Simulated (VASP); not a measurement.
Wanted: the native input for a VASP 6.6.1 run.

* Task: single point
* Functional: PBE
* Potentials or basis: VASP PAW PBE potentials, release 64 (Si)
* Cutoff: 520 eV
* k mesh: 4 × 4 × 4
* Occupations: gaussian, width 0.1 eV
* Spin: no spin polarisation
* Dipole correction: no
* Further INCAR settings: ALGO = Normal; EDIFF = 1e-06; NBANDS = 21

The structure of Si lies in POSCAR:

```
Si
1.0
    4.2342197600      0.0000000000      0.0000000000
    0.0000000000      7.4196306900      0.0000000000
   -1.8566114500      0.0000000000      3.8236046000
Si
6
Direct
    0.0620768100      0.2500000000      0.9432322900
    0.9379231900      0.7500000000      0.0567677100
    0.5000000000      0.5000000000      0.5000000000
    0.5000000000      0.0000000000      0.5000000000
    0.7045918700      0.2500000000      0.3047776800
    0.2954081300      0.7500000000      0.6952223200
```

These files were run (other wordings do the same):

INCAR

```
  PREC = Accurate
  ENCUT = 520
  EDIFF = 1E-6
  ISMEAR = 0
  SIGMA = 0.1
  LREAL = False
  LASPH = True
  NELM = 60
  ALGO = Normal
  ISIF = 2
  LWAVE = False
  LCHARG = False
  GGA = PE
  NBANDS = 21
```

KPOINTS

```
Automatic mesh
0
Gamma
  4 4 4
```

Potentials or basis: VASP PAW PBE potentials, release 64 (Si).

The run is started by

```sh
$ cat potpaw_PBE.64/Si/POTCAR > POTCAR
$ mpirun -np 1 vasp_std > vasp.out
```

It gave:

```yaml
Pressure: -3.5 GPa
Largest_force: 1.453 eV/Å
Band_gap_on_the_k_mesh: zero (band 12 reaches 6.68 eV, above the bottom of band 13 at 5.81 eV)
```

Caveat: the k points lie up to 0.41 Å⁻¹ apart; forces of over 1 eV/Å act on the atoms, so gaps and moduli don't describe the material at rest.

It took 53 s on 1 thread of Intel(R) Xeon(R) Platinum 8259CL CPU @ 2.50GHz (Skylake/Cascade Lake), on a shared host, peak memory 0.23 GiB.
